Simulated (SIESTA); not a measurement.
Crystal: CuF2.

```
Cu F
1.0
     3.74701    0.00000    0.00000
     0.00000    3.74701    0.00000
     0.00000    0.00000    3.60731
Cu F
1 2
Direct
  0.00000 0.00000 0.00000
  0.00000 0.50000 0.00000
  0.50000 0.00000 0.00000
```

The cell comes from a database or a generator and needn't be the stable form of this composition.

Base run:

* Program: SIESTA 5.4.2
* Functional: PBEsol
* Potentials or basis: PseudoDojo 0.4 standard (PBEsol files)
* Basis: DZP (energy shift 0.003 Ry; two zetas on semicore shells)
* Grid cutoff: 800 Ry
* Energy shift: 0.003 Ry
* k mesh: 7 × 7 × 7
* Occupations: fermi-dirac, width 0.05 eV
* Spin: no spin polarisation

Its results: band gap on the k mesh none (metal or under the smearing width); pressure -2.2 GPa.

Task: The run is repeated on the same cell with these changes: functional from PBEsol to LDA; potentials or basis from PseudoDojo 0.4 standard (PBEsol files) to PseudoDojo 0.4 standard (LDA files). What comes out?

Result: Band gap on the k mesh none (metal or under the smearing width); pressure -5.8 GPa.

Caveats: short orbitals over semicore shells can move pressures by several GPa; the basis of atomic orbitals isn't converged, which shifts pressures, moduli and gaps; an odd number of electrons without spin polarisation forces a metal; a magnetic or distorted state may lie lower; the run has no spin polarisation; semilocal functionals often make such compounds metallic where correlation or magnetic order opens a gap, which also shifts bond lengths.

Not every run made on this cell is shown here.

Wall time of the runs with 3 atoms in the input: LDA band structure, 17 s on one thread of Intel Xeon 6975P-C (Granite Rapids); PBEsol band structure, 22 s on one thread of Arm Neoverse V1. Launch command: `siesta < CuF2.fdf > CuF2.out 2>&1`. This isn't a like-for-like benchmark. The hosts were shared with other jobs, which can slow a run.
